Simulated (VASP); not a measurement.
# LuTe (Fm-3m) in VASP: further runs

The runs below take LuTe through relaxation of the atoms, single point, with BLYP, PBE.

Everything below comes from runs of VASP 6.6.1. Logs are shortened: lines on timing, memory, paths and dates and some standing lists are left out, and cuts for length are marked.

### 1 Starting point

It takes space group Fm-3m (No. 225, cubic). The conventional cell has a = 5.961 Å, b = 5.961 Å, c = 5.961 Å, α = 90.00°, β = 90.00°, γ = 90.00°. Around Lu (site symmetry m-3m) lie 6 Te at 2.98 Å. Around Te (site symmetry m-3m) lie 6 Lu at 2.98 Å.

### 2 Relaxation of the atoms, BLYP (volume scaled by 0.96)

Input file run.py:

```python
from ase.calculators.vasp import Vasp
from ase.io import read
from ase.optimize import BFGSLineSearch

atoms = read('LuTe.cif', primitive_cell=True, subtrans_included=False)
calc = Vasp(
    directory='calc',
    xc='blyp',
    pp='PBE',
    setups={'base': 'minimal'},
    prec='Accurate',
    encut=520,
    ediff=1e-07,
    ismear=-1,
    sigma=0.05,
    lreal=False,
    lasph=True,
    nelm=100,
    algo='Normal',
    isif=2,
    lwave=False,
    lcharg=False,
    kpts=[8, 8, 8],
    gamma=True,
)
atoms.calc = calc
opt = BFGSLineSearch(atoms, trajectory='relax.traj')
converged = opt.run(fmax=0.01, steps=40)
print('converged:', converged)

print('energy (eV):', atoms.get_potential_energy())
print('free energy (eV):', atoms.get_potential_energy(force_consistent=True))
print('forces (eV/A):')
print(atoms.get_forces())
print('stress (eV/A^3, Voigt):', atoms.get_stress())
print('Fermi level (eV):', calc.get_fermi_level())
print('cell (A, degrees):', atoms.cell.cellpar())
print('volume (A^3):', atoms.get_volume())
print('scaled positions:')
print(atoms.get_scaled_positions())
```

Input file LuTe.cif:

```cif
data_LuTe
_cell_length_a 5.88043607
_cell_length_b 5.88043607
_cell_length_c 5.88043607
_cell_angle_alpha 90.00000000
_cell_angle_beta 90.00000000
_cell_angle_gamma 90.00000000
_space_group_name_H-M_alt 'Fm-3m'
_space_group_name_Hall '-F 4 2 3'
_space_group_IT_number 225
loop_
_space_group_symop_operation_xyz
'x,y,z'
'-x,-y,-z'
'-y,x,z'
'y,-x,-z'
'-x,-y,z'
'x,y,-z'
'y,-x,z'
'-y,x,-z'
'x,-y,-z'
'-x,y,z'
'-y,-x,-z'
'y,x,z'
'-x,y,-z'
'x,-y,z'
'y,x,-z'
'-y,-x,z'
'z,x,y'
'-z,-x,-y'
'z,-y,x'
'-z,y,-x'
'z,-x,-y'
'-z,x,y'
'z,y,-x'
'-z,-y,x'
'-z,x,-y'
'z,-x,y'
'-z,-y,-x'
'z,y,x'
'-z,-x,y'
'z,x,-y'
'-z,y,x'
'z,-y,-x'
'y,z,x'
'-y,-z,-x'
'x,z,-y'
'-x,-z,y'
'-y,z,-x'
'y,-z,x'
'-x,z,y'
'x,-z,-y'
'-y,-z,x'
'y,z,-x'
'-x,-z,-y'
'x,z,y'
'y,-z,-x'
'-y,z,x'
'x,-z,y'
'-x,z,-y'
'x,y+1/2,z+1/2'
'-x,-y+1/2,-z+1/2'
'-y,x+1/2,z+1/2'
[... 62 lines left out ...]
'-z+1/2,-x,-y+1/2'
'z+1/2,-y,x+1/2'
'-z+1/2,y,-x+1/2'
'z+1/2,-x,-y+1/2'
'-z+1/2,x,y+1/2'
'z+1/2,y,-x+1/2'
'-z+1/2,-y,x+1/2'
'-z+1/2,x,-y+1/2'
'z+1/2,-x,y+1/2'
'-z+1/2,-y,-x+1/2'
'z+1/2,y,x+1/2'
'-z+1/2,-x,y+1/2'
'z+1/2,x,-y+1/2'
'-z+1/2,y,x+1/2'
'z+1/2,-y,-x+1/2'
'y+1/2,z,x+1/2'
'-y+1/2,-z,-x+1/2'
'x+1/2,z,-y+1/2'
'-x+1/2,-z,y+1/2'
'-y+1/2,z,-x+1/2'
'y+1/2,-z,x+1/2'
'-x+1/2,z,y+1/2'
'x+1/2,-z,-y+1/2'
'-y+1/2,-z,x+1/2'
'y+1/2,z,-x+1/2'
'-x+1/2,-z,-y+1/2'
'x+1/2,z,y+1/2'
'y+1/2,-z,-x+1/2'
'-y+1/2,z,x+1/2'
'x+1/2,-z,y+1/2'
'-x+1/2,z,-y+1/2'
'x+1/2,y+1/2,z'
'-x+1/2,-y+1/2,-z'
'-y+1/2,x+1/2,z'
'y+1/2,-x+1/2,-z'
'-x+1/2,-y+1/2,z'
'x+1/2,y+1/2,-z'
'y+1/2,-x+1/2,z'
'-y+1/2,x+1/2,-z'
'x+1/2,-y+1/2,-z'
'-x+1/2,y+1/2,z'
'-y+1/2,-x+1/2,-z'
'y+1/2,x+1/2,z'
'-x+1/2,y+1/2,-z'
'x+1/2,-y+1/2,z'
'y+1/2,x+1/2,-z'
'-y+1/2,-x+1/2,z'
'z+1/2,x+1/2,y'
'-z+1/2,-x+1/2,-y'
'z+1/2,-y+1/2,x'
'-z+1/2,y+1/2,-x'
'z+1/2,-x+1/2,-y'
'-z+1/2,x+1/2,y'
'z+1/2,y+1/2,-x'
'-z+1/2,-y+1/2,x'
'-z+1/2,x+1/2,-y'
'z+1/2,-x+1/2,y'
'-z+1/2,-y+1/2,-x'
'z+1/2,y+1/2,x'
'-z+1/2,-x+1/2,y'
'z+1/2,x+1/2,-y'
'-z+1/2,y+1/2,x'
'z+1/2,-y+1/2,-x'
'y+1/2,z+1/2,x'
'-y+1/2,-z+1/2,-x'
'x+1/2,z+1/2,-y'
'-x+1/2,-z+1/2,y'
'-y+1/2,z+1/2,-x'
'y+1/2,-z+1/2,x'
'-x+1/2,z+1/2,y'
'x+1/2,-z+1/2,-y'
'-y+1/2,-z+1/2,x'
'y+1/2,z+1/2,-x'
'-x+1/2,-z+1/2,-y'
'x+1/2,z+1/2,y'
'y+1/2,-z+1/2,-x'
'-y+1/2,z+1/2,x'
'x+1/2,-z+1/2,y'
'-x+1/2,z+1/2,-y'
loop_
_atom_site_label
_atom_site_type_symbol
_atom_site_symmetry_multiplicity
_atom_site_Wyckoff_symbol
_atom_site_fract_x
_atom_site_fract_y
_atom_site_fract_z
_atom_site_occupancy
Lu1 Lu 4 a 0.0000000000 0.0000000000 0.0000000000 1
Te1 Te 4 b 0.5000000000 0.0000000000 0.0000000000 1
```

Potentials or basis: VASP PAW PBE potentials, release 64 (Lu, Te).

On the command line:

```sh
$ python run.py
```

Output:

```text
Step[ FC]     Time          Energy          fmax
BFGSLineSearch:    0[  0] --:--:--       -7.857593       0.0000
converged: True
energy (eV): -7.85095833
free energy (eV): -7.85759291
forces (eV/A):
[[-0. -0. -0.]
 [ 0.  0.  0.]]
stress (eV/A^3, Voigt): [-0.07148917 -0.07148917 -0.07148917 -0.          0.         -0.        ]
Fermi level (eV): 7.86290662
cell (A, degrees): [ 4.15809622  4.15809622  4.15809622 60.         60.         60.        ]
volume (A^3): 50.835676482569305
scaled positions:
[[0.  0.  0. ]
 [0.5 0.5 0.5]]
```

OUTCAR:

```text
ENCUT = 520.000000
   EDIFF = 1.00e-07
   GGA = B5
   PREC = Accurate
   ISIF = 2
   ISMEAR = -1
   NELM = 100
   LASPH = .TRUE.
   LREAL = .FALSE.

 ion  position               nearest neighbor table
   1  0.000  0.000  0.000-   2 2.94   2 2.94   2 2.94   2 2.94   2 2.94   2 2.94
   2  0.500  0.500  0.500-   1 2.94   1 2.94   1 2.94   1 2.94   1 2.94   1 2.94

  LATTYP: Found a face centered cubic cell.
 ALAT       =     5.8804360700

  Lattice vectors:

 A1 = (   0.0000000000,   2.9402180350,   2.9402180350)
 A2 = (   2.9402180350,   0.0000000000,   2.9402180350)
 A3 = (   2.9402180350,   2.9402180350,   0.0000000000)

Analysis of symmetry for initial positions (statically):
=====================================================================
 Subroutine PRICEL returns:
 Original cell was already a primitive cell.

 Routine SETGRP: Setting up the symmetry group for a
 face centered cubic supercell.

 Subroutine GETGRP returns: Found 48 space group operations
 (whereof 48 operations were pure point group operations)
 out of a pool of 48 trial point group operations.

The static configuration has the point symmetry O_h .

Analysis of symmetry for dynamics (positions and initial velocities):
=====================================================================
 Subroutine PRICEL returns:
 Original cell was already a primitive cell.

 Routine SETGRP: Setting up the symmetry group for a
 face centered cubic supercell.

 Subroutine GETGRP returns: Found 48 space group operations
 (whereof 48 operations were pure point group operations)
 out of a pool of 48 trial point group operations.

The dynamic configuration has the point symmetry O_h .

 Subroutine INISYM returns: Found 48 space group operations
 (whereof 48 operations are pure point group operations),
 and found     1 'primitive' translations
[... 117 lines left out ...]
  Fermi-wavevector in a.u.,A,eV,Ry     =   1.388265  2.623441 26.222251  1.927281
  Thomas-Fermi vector in A             =   2.512408
   LORBIT       =      0    0 simple, 1 ext, 2 COOP (PROOUT), +10 PAW based schemes
   GGA     = B5    functional components
   LHFCALC =     F    Hartree Fock is set to
   AEXX    =    0.0000 exact exchange contribution
   IVDW    =     0    specifies the selected vdW correction
   LEPSILON=     F    determine dielectric tensor
   LRPA    =     F    only Hartree local field effects (RPA)
 non-spin polarized calculation
  energy-cutoff  :      520.00
  volume of cell :       50.84
 maximum number of plane-waves:      1384
   NGX = 15   NGY = 15   NGZ = 15

 number of electron      30.9999998 magnetization

 Free energy of the ion-electron system (eV)
  ---------------------------------------------------
  ext. energy  EPLUGINS =         0.00000000
  ---------------------------------------------------
  free energy    TOTEN  =        -7.85759291 eV

  energy without entropy =       -7.84432374  energy(sigma->0) =       -7.85095833

 E-fermi :   7.8629     XC(G=0): -10.2217

 val. band max:        7.8534780790   @ k =   0.1250   0.0000   0.0000
 cond. band min:       7.8638446458   @ k =   0.3750   0.1250   0.0000
 fundamental gap:      0.0103665668
 Fermi energy:         7.8629066194

 k-point     1 :       0.0000    0.0000    0.0000
  band No.  band energies     occupation
      1     -49.4068      2.00000
      2     -20.3142      2.00000
      3     -20.3142      2.00000
      4     -20.3142      2.00000
      5      -6.1905      2.00000
      6       1.5185      2.00000
[... 505 lines left out ...]
      6       1.2251      2.00000
[... 11 lines left out ...]
     18      10.1349      0.00000
     19      11.3469      0.00000

 [... further k-points ...]
[... 5 lines left out ...]
  --------------------------------------------------------------------------------------
  -------------------------------------------------------------------------------------
  Total        3.6341986      3.6341986      3.6341986     -0.0000000      0.0000000     -0.0000000
  in kB      114.5382744    114.5382744    114.5382744     -0.0000000      0.0000000     -0.0000000
  external PRESSURE =     114.5382744 kB  Pullay stress =       0.0000000 kB

 VOLUME and BASIS-vectors are now :
 -----------------------------------------------------------------------------
  energy-cutoff  :      520.00
  volume of cell :       50.84
      direct lattice vectors                 reciprocal lattice vectors
     0.000000000  2.940218035  2.940218035    -0.170055416  0.170055416  0.170055416
     2.940218035  0.000000000  2.940218035     0.170055416 -0.170055416  0.170055416
     2.940218035  2.940218035  0.000000000     0.170055416  0.170055416 -0.170055416

 POSITION                                       TOTAL-FORCE (eV/Angst)
 -----------------------------------------------------------------------------------
      0.00000      0.00000      0.00000        -0.000000     -0.000000     -0.000000
      2.94022      2.94022      2.94022         0.000000      0.000000      0.000000
 -----------------------------------------------------------------------------------
    total drift:                                0.000000     -0.000000     -0.000000

  FREE ENERGIE OF THE ION-ELECTRON SYSTEM (eV)
  ---------------------------------------------------
  free  energy   TOTEN  =        -7.8575929064 eV

  energy  without entropy=       -7.8443237448  energy(sigma->0) =       -7.85095833
```

INCAR:

```text
AGGAC = 1.000000
AGGAX = 1.000000
ALDAC = 0.000000
ENCUT = 520.000000
SIGMA = 0.050000
ALDAX = 1.000000
EDIFF = 1.00e-07
ALGO = Normal
GGA = B5
PREC = Accurate
ISIF = 2
ISMEAR = -1
NELM = 100
LASPH = .TRUE.
LCHARG = .FALSE.
LWAVE = .FALSE.
LREAL = .FALSE.
```

Wall time 95 s (1 thread of AMD EPYC 7R43 (Zen 3), shared host); peak memory 0.16 GiB.

What came out:

```yaml
Free_energy: -7.8576 eV
Pressure_after_relaxing: 11.5 GPa
Band_gap_on_the_k_mesh: none (metal or under the smearing width)
```

Final structure:
```
CELL_PARAMETERS angstrom
0.00000 2.94022 2.94022
2.94022 0.00000 2.94022
2.94022 2.94022 0.00000
ATOMIC_POSITIONS crystal
Lu 0.00000 0.00000 0.00000
Te 0.50000 0.50000 0.50000
```

Caveat: the relaxation stopped at its first step, so nothing moved; the PAW data sets were made with another functional, which shifts forces and pressure a little. Spin-orbit coupling is left out, which matters for the levels of Lu, Te.

### 3 Single point, PBE

Input file run.py:

```python
from ase.calculators.vasp import Vasp
from ase.dft.bandgap import bandgap
from ase.io import read

atoms = read('POSCAR')
calc = Vasp(
    directory='calc',
    xc='lda',
    pp='PBE',
    setups='minimal',
    prec='Accurate',
    encut=500,
    ediff=1e-06,
    ismear=0,
    sigma=0.05,
    lreal=False,
    lasph=True,
    nelm=100,
    algo='Fast',
    isif=2,
    lwave=False,
    lcharg=False,
    kpts=[8, 8, 8],
    gamma=True,
)
atoms.calc = calc

print('energy (eV):', atoms.get_potential_energy())
print('free energy (eV):', atoms.get_potential_energy(force_consistent=True))
print('forces (eV/A):')
print(atoms.get_forces())
print('stress (eV/A^3, Voigt):', atoms.get_stress())
print('Fermi level (eV):', calc.get_fermi_level())
gap, top, bottom = bandgap(calc)
print('band gap (eV):', gap, 'from (spin, k, band)', top, 'to', bottom)
```

Input file POSCAR:

```
LuTe
1.0
    0.0000000000      2.9805000000      2.9805000000
    2.9805000000      0.0000000000      2.9805000000
    2.9805000000      2.9805000000      0.0000000000
Lu Te
1 1
Direct
    0.0000000000      0.0000000000      0.0000000000
    0.5000000000      0.5000000000      0.5000000000
```

Potentials or basis: VASP PAW PBE potentials, release 64 (Lu, Te).

On the command line:

```sh
$ python run.py
```

Run time: 2.3 min. Hardware: 1 thread of AMD EPYC 7R43 (Zen 3), shared host; peak memory 0.18 GiB.

It converged, with:

```
Free energy            : -9.7226 eV
Pressure               : 2.8 GPa
Band gap on the k mesh : none (metal or under the smearing width)
```

Levels at points of the mesh, in eV from the Fermi level:
```csv
k point,band 12,band 13,band 14,band 15,band 16,band 17,band 18,band 19
"(0.00, 0.00, 0.00)",-6.22,-2.14,-2.14,-2.14,-0.22,-0.22,-0.22,0.51
"(0.50, 0.00, 0.00)",-6.22,-6.22,-4.33,-4.33,1.52,1.98,2.13,2.13
"(0.50, 0.50, 0.00)",-6.22,-5.66,-3.53,-3.53,-2.06,0.23,1.57,3.06
```

Caveat: ASE's xc='lda' writes no GGA tag, so the PBE potentials set the functional and the run is PBE.

### 4 Single point, PBE

Changes to run.py since step 3:

```diff
@@ -7,7 +7,7 @@
     directory='calc',
-    xc='lda',
+    xc='pbe',
     pp='PBE',
-    setups='minimal',
+    setups={'base': 'minimal'},
     prec='Accurate',
-    encut=500,
+    encut=520,
     ediff=1e-06,
@@ -17,4 +17,4 @@
     lasph=True,
-    nelm=100,
-    algo='Fast',
+    nelm=60,
+    algo='Normal',
     isif=2,
```

POSCAR is that of step 3.

On the command line:

```sh
$ python run.py
```

Wall time 25 s (1 thread of Intel Xeon Platinum 8488C (Sapphire Rapids), shared host); peak memory 0.2 GiB.

It converged, with:

| Property | Result |
| --- | --- |
| Free energy | -9.7231 eV |
| Pressure | 3.4 GPa |
| Band gap on the k mesh | none (metal or under the smearing width) |

Levels at points of the mesh, in eV from the Fermi level:
| k point | band 14 | band 15 | band 16 | band 17 | band 18 | band 19 |
| --- | --- | --- | --- | --- | --- | --- |
| (0.00, 0.00, 0.00) | -2.14 | -2.14 | -0.22 | -0.22 | -0.22 | 0.51 |
| (0.50, 0.00, 0.00) | -4.33 | -4.33 | 1.52 | 1.98 | 2.13 | 2.13 |
| (0.50, 0.50, 0.00) | -3.53 | -3.53 | -2.06 | 0.23 | 1.57 | 3.06 |

### 5 Summary

| task | level | cell | cutoff (eV) | smearing | optimiser | further INCAR settings | gap on the mesh (eV) | pressure (GPa) |
| --- | --- | --- | --- | --- | --- | --- | --- | --- |
| relaxation of the atoms | BLYP | atoms relaxed from: volume scaled by 0.96 | 520 | fermi-dirac 0.05 eV | BFGSLineSearch | ALGO = Normal; EDIFF = 1.00e-07 | none | 11.5 |
| single point | PBE | as given | 500 | gaussian 0.05 eV | - | ALGO = Fast; EDIFF = 1.00e-06 | none | 2.8 |
| single point | PBE | as given | 520 | gaussian 0.05 eV | - | ALGO = Normal; EDIFF = 1.00e-06 | none | 3.4 |

Alike in all rows: potentials or basis VASP PAW PBE potentials, release 64 (Lu, Te); no spin polarisation; k mesh 8 × 8 × 8.

Caveats: the relaxation stopped at its first step, so nothing moved (some runs); the PAW data sets were made with another functional, which shifts forces and pressure a little (some runs); ASE's xc='lda' writes no GGA tag, so the PBE potentials set the functional and the run is PBE (some runs).

Absolute energies hang on the potentials; compare differences alone.
